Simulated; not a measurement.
Density of states of BaGe$_{2}$ (I4_1/amd, a = 4.796 Å, b = 4.796 Å, c = 14.718 Å, α = 90.00°, β = 90.00°, γ = 90.00°), in states per eV and primitive cell, averaged over bins of 0.5 eV. Theory: DFT r2SCAN, scalar-relativistic, plane waves, PAW.

Cutoff 500 eV; k points 10×10×10 on the computed 6-atom cell (Γ-centred); Gaussian smearing, width 0.10 eV; no spin polarisation.

The cell is relaxed at this level. The states (both spins) are summed by tetrahedra on a 15×15×15 mesh at the self-consistent density. Energies are bin centres; the table starts no lower than −8 eV and ends at 6 eV, or lower where the solved bands end.

It is a metal at this level.

| E − E_F (eV) | total | Ge 4p | Ge 4s | Ba 6s | Ba 5p |
| --- | --- | --- | --- | --- | --- |
| -7.80 | 1.85 | 0.57 | 1.19 | 0.03 | 0.04 |
| -7.30 | 0.87 | 0.28 | 0.56 | 0.01 | 0.01 |
| -6.80 | 0.76 | 0.26 | 0.47 | 0.00 | 0.01 |
| -6.30 | 0.88 | 0.33 | 0.53 | 0.01 | 0.01 |
| -5.80 | 1.54 | 0.60 | 0.88 | 0.03 | 0.02 |
| -5.30 | 0.66 | 0.26 | 0.37 | 0.01 | 0.01 |
| -4.80 | 0.29 | 0.11 | 0.17 | 0.00 | 0.00 |
| -4.30 | 0.13 | 0.04 | 0.08 | 0.00 | 0.00 |
| -3.80 | 0.07 | 0.04 | 0.02 | 0.00 | 0.00 |
| -3.30 | 3.50 | 3.17 | 0.07 | 0.10 | 0.08 |
| -2.80 | 3.95 | 3.64 | 0.06 | 0.08 | 0.08 |
| -2.30 | 1.86 | 1.48 | 0.15 | 0.13 | 0.03 |
| -1.80 | 2.40 | 1.97 | 0.12 | 0.16 | 0.05 |
| -1.30 | 5.09 | 4.30 | 0.27 | 0.08 | 0.14 |
| -0.80 | 4.44 | 3.55 | 0.34 | 0.03 | 0.08 |
| -0.30 | 2.49 | 1.86 | 0.21 | 0.02 | 0.01 |
| 0.20 | 1.90 | 1.39 | 0.21 | 0.01 | 0.01 |
| 0.70 | 1.86 | 1.28 | 0.26 | 0.02 | 0.01 |
| 1.20 | 2.07 | 1.11 | 0.28 | 0.03 | 0.01 |
| 1.70 | 2.39 | 1.22 | 0.31 | 0.06 | 0.01 |
| 2.20 | 3.01 | 1.37 | 0.34 | 0.13 | 0.01 |
| 2.70 | 3.88 | 1.43 | 0.30 | 0.26 | 0.01 |

The columns after the total are the main Löwdin projections on the occupied valence shells of the potentials; 1 other is left out. The rest of the total lies in those, in shells that are empty in the free atom, which aren't projected, and between the atoms.

Spin-orbit coupling is left out, which matters for the bands of heavy elements.

Cost: 3 timed runs behind this needed 4.8 s to 6.4 min of wall time each, on one thread (processor not recorded). Among them: r2SCAN single point, 6.4 min. The program was a development build.
